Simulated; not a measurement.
Crystal: Rh.

```xyz
4
Lattice="2.6917 0.0000 0.0000 -1.3459 2.3311 0.0000 0.0000 0.0000 8.7981" Properties=species:S:1:pos:R:3 pbc="T T T"
Rh    1.3459    0.7770    6.5986
Rh    0.0000    0.0000    4.3990
Rh    0.0000    1.5541    2.1995
Rh    0.0000    0.0000    0.0000
```

This isn't the form of Rh at room conditions, which is fcc.

Base run:

```yaml
Program: an electronic-structure code
Functional: LDA
Potentials_or_basis: all-electron LAPW, scalar-relativistic
Cutoff: 256 eV (chosen from the basis error)
Basis_error_allowed: 0.002 eV/atom
k_mesh: 11 × 11 × 3
Occupations: fermi-dirac, width 0.05 eV
Spin: no spin polarisation
```

Its results: pressure -11.6 GPa.

Question: The run is repeated on the same cell with these changes: functional from LDA to r2SCAN. What comes out?

Answer: Pressure -1.1 GPa.

Run times: of two timed runs behind this (inputs of 4 atoms), the shorter took 23 s of wall time and the longer 26 s, on 2 threads of Intel Xeon Platinum 8488C (Sapphire Rapids). The hosts were shared, and the program was a development build.
